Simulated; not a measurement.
A first try at a comparison of functionals at one structure of HgTe, space group I-4m2, using the DFT code, driven from Python.

Notebook, run cell by cell (the value of a cell's last expression is shown):

```python
import dft as az
import pandas as pd
```

```python
cell = (
    az.Lattice.of((-3.0456, 3.0456, 1.55941), (3.0456, -3.0456, 1.55941), (3.0456, 3.0456, -1.55941))
    .atom("Hg", (0.25, 0.75, 0.5))
    .atom("Te", (0.0, 0.0, 0.0))
)
```

```python
calculation = (
    cell.calculation()
    .basis(650)
    .occupations(az.OccupationsMethod.FIXED)
    .kpoints(6, 6, 6, center="gamma")
    .band_table()
)
```

```python
rows = []
for value in ["lda", "pbesol", "r2scan"]:
    r = calculation.functional(value).run(threads=1).report
    rows.append((value, r["free_energy_ev"] / len(r["lattice"]["sites"]), r["n_iterations"], r["gap_by_band_count_ev"], r["n_kpoints"]))
```

    RunWarning: iter 1: σ=0 fill of 18 bands saw a band overlap (occupied 12.1210 eV > unoccupied 8.2680 eV) — on an unconverged iterate often a transient of an unconverged empty band; one that stands at the close is told there (band_overlap_at_count); if the run fails to converge, the spectrum is likely genuinely metallic at σ=0 — use a smearing of finite width or the tetrahedron method (which not [...]
    RunWarning: a fill by count may have filled part of one level: at k-index 15 the highest filled band, 9.533646 eV, and the lowest empty band, 9.533646 eV, stand 4.548e-11 eV apart, within the solve's uncertainty, 3.162e-4 eV. If they are one level, whatever splits it, however little, can move the result. A smearing (`scf.occupations.method` with a `width`) well over the split that the run's [...]
    RunWarning: the bands overlap at the fill by count (18 filled at each k-point of a channel): the highest filled level, 12.116271 eV at k-index 3, stands 3.8613 eV over the lowest empty one, 8.254994 eV at k-index 25, so that a fill of the lowest levels lies lower and no gap is reported. A metal, or a carrier in a host's bands, wants a smearing of finite width or the tetrahedron method [...]

```python
table = pd.DataFrame(rows, columns=["functional", "F/atom (eV)", "iterations", "gap by band count (eV)", "k-points"])
table.round(5)
```

      functional  F/atom (eV)  iterations  gap by band count (eV)  k-points
    0        lda -10174.58988           6                -3.86128        30
    1     pbesol -10284.56525           6                -3.87147        30
    2     r2scan -10411.11331           6                -3.90657        30

No error stopped it. What is wrong with the input all the same?

The fault: fixed occupations, though the bands overlap at this level of theory. The change:

```diff
--- before
+++ after
@@
     .basis(650)
-    .occupations(az.OccupationsMethod.FIXED)
+    .occupations("fermi_dirac", width=0.05)
     .kpoints(6, 6, 6, center="gamma")
-    .band_table()
 )
@@
     r = calculation.functional(value).run(threads=1).report
-    rows.append((value, r["free_energy_ev"] / len(r["lattice"]["sites"]), r["n_iterations"], r["gap_by_band_count_ev"], r["n_kpoints"]))
+    rows.append((value, r["free_energy_ev"] / len(r["lattice"]["sites"]), r["n_iterations"], r["n_kpoints"]))
 
 # %%
-table = pd.DataFrame(rows, columns=["functional", "F/atom (eV)", "iterations", "gap by band count (eV)", "k-points"])
+table = pd.DataFrame(rows, columns=["functional", "F/atom (eV)", "iterations", "k-points"])
 table.round(5)
```

Run as a notebook:

(earlier cells as before)

In [3]:
```python
calculation = (
    cell.calculation()
    .basis(650)
    .occupations("fermi_dirac", width=0.05)
    .kpoints(6, 6, 6, center="gamma")
)
```

In [4]:
```python
rows = []
for value in ["lda", "pbesol", "r2scan"]:
    r = calculation.functional(value).run(threads=1).report
    rows.append((value, r["free_energy_ev"] / len(r["lattice"]["sites"]), r["n_iterations"], r["n_kpoints"]))
```

In [5]:
```python
table = pd.DataFrame(rows, columns=["functional", "F/atom (eV)", "iterations", "k-points"])
table.round(5)
```
Out [5]:
```text
  functional  F/atom (eV)  iterations  k-points
0        lda -10174.71754           7        30
1     pbesol -10284.69260           7        30
2     r2scan -10411.24357           7        30
```

For a metal this k-point mesh is coarse: on a finer one energies can move by several to tens of meV an atom and pressures by half a GPa or more, differences at one mesh by less. Spin-orbit coupling, which matters for elements this heavy, is left out. The structure comes from a database of computed cells and needn't be a stable or known phase. Total energies of different functionals can't be compared; pressures, moments and gaps at this one structure can. Run time: 17 s on 1 thread of Arm Neoverse V2, on a shared host, peak memory 0.69 GiB.
